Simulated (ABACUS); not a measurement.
A run of ABACUS 3.10.1 is set up as follows.

The input INPUT:

```
INPUT_PARAMETERS
suffix              K2PtC2
calculation         scf
basis_type          pw
pseudo_dir          ./
symmetry            1
dft_functional      pbe
ecutwfc             84
pseudo_rcut         10
nspin               1
nbands              27
ks_solver           dav
smearing_method     fd
smearing_sigma      0.00367493
scf_thr             1e-08
scf_nmax            100
mixing_type         broyden
mixing_beta         0.7
cal_force           1
cal_stress          1
kpar                4
```

Contents of STRU:

```
ATOMIC_SPECIES
Pt 195.0840 Pt.upf
K 39.0983 K.upf
C 12.0110 C.upf

LATTICE_CONSTANT
1.8897261246

LATTICE_VECTORS
5.1383393208 0.0000000000 0.0000000000
-2.5691696604 4.4499323851 0.0000000000
0.0000000000 0.0000000000 5.1945433000

ATOMIC_POSITIONS
Direct

Pt
0.0
1
0.0062200000 -0.0021140000 0.5056260000 1 1 1

K
0.0
2
0.6673140000 0.3371530000 0.2202900000 1 1 1
0.3371380000 0.6647800000 0.7773770000 1 1 1

C
0.0
2
-0.0043550000 -0.0036170000 0.1272030000 1 1 1
-0.0096920000 -0.0052860000 0.8830340000 1 1 1
```

KPT

```
K_POINTS
0
Gamma
6 6 5 0 0 0
```

Potentials or basis: PseudoDojo NC SR 0.4.1 PBE standard, plane waves.

The run is started by

```sh
$ OMP_NUM_THREADS=1 mpirun -np 4 abacus > log
```

Task: Predict the band gap on the k mesh.

Result: 1.55 eV, indirect (least direct gap 1.56 eV).

Task: Estimate the pressure.

Result: 1.3 GPa.

Task: Estimate the largest force.

Result: 0.481 eV/Å.

Stress tensor (GPa, compression positive):
```
0.80 0.09 0.01
0.09 0.89 0.02
0.01 0.02 2.24
```

Caveat: spin-orbit coupling is left out, which moves the levels of the heavy elements; an odd mesh through Γ misses points on the zone boundary, where band edges often lie.

Run time: the PBE single point behind this (5 atoms in its input) took 1.8 min of wall time on 4 MPI ranks of AMD EPYC 9R14 (Zen 4). The host was shared with other jobs, which can slow a run.
